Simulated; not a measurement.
The system is In2Ag.

```
In Ag
1.0
    -3.43450    3.43450    2.80200
     3.43450   -3.43450    2.80200
     3.43450    3.43450   -2.80200
In Ag
4 2
Direct
  0.34200 0.15800 0.50000
  0.84200 0.34200 0.18400
  0.65800 0.84200 0.50000
  0.15800 0.65800 0.81600
  0.25000 0.25000 0.00000
  0.75000 0.75000 0.00000
```

```yaml
Program: an electronic-structure code
Task: relaxation of cell and atoms
Functional: PBEsol
Potentials_or_basis: built-in PAW
Cutoff: "420 eV (not typed: the program's choice for these potentials)"
k_mesh: 6 × 6 × 6
Occupations: fermi-dirac, width 0.05 eV
Spin: no spin polarisation
```

At the start: volume 22.03 Å³/atom.

Question: How do energy, volume and symmetry change on relaxing?

Answer: It ends after 5 steps and the volume is 21.71 Å³/atom (-1.5 %); space group I4/mcm (No. 140, to 0.05 Å).

The path:
| step | energy change (eV) | largest force (eV/Å) | volume (Å³) |
| --- | --- | --- | --- |
| 1 | 0.0000 | 0.1554 | 132.21 |
| 2 | -0.0121 | 0.1089 | 129.12 |
| 3 | -0.0171 | 0.0183 | 130.28 |
| 4 | -0.0172 | 0.0039 | 130.27 |
| 5 | -0.0166 | 0.0039 | 130.27 |

Final structure:
```cif
data_structure
_symmetry_space_group_name_H-M 'P 1'
_symmetry_Int_Tables_number 1
_cell_length_a 5.5825
_cell_length_b 5.5825
_cell_length_c 5.5825
_cell_angle_alpha 104.336
_cell_angle_beta 104.336
_cell_angle_gamma 120.317
_cell_volume 130.27
loop_
_atom_site_label
_atom_site_type_symbol
_atom_site_fract_x
_atom_site_fract_y
_atom_site_fract_z
_atom_site_occupancy
In1 In 0.34549 0.15451 0.50000 1
In2 In 0.84549 0.34549 0.19099 1
In3 In 0.65451 0.84549 0.50000 1
In4 In 0.15451 0.65451 0.80901 1
Ag1 Ag 0.25000 0.25000 0.00000 1
Ag2 Ag 0.75000 0.75000 0.00000 1
```

Caveat: the plane-wave basis is chosen anew once the cell has moved, so the energies of steps on either side of that aren't comparable; the PAW data sets come from PBE, with cores solved anew for the run's functional, which leaves a small shift of forces and pressure.

A run of the PBEsol cell relaxation behind this (6 atoms in its input) needed 63 s of wall time on one thread of Intel Xeon at 2.3 GHz, with a peak memory of 0.57 GiB. Launch command: `dft run input.yaml --threads 1 --pin off --max-ram 3584MiB --backend cpu --events-out ev --progress --plain --runs-dir out`. The host was shared, and the program was a development build.
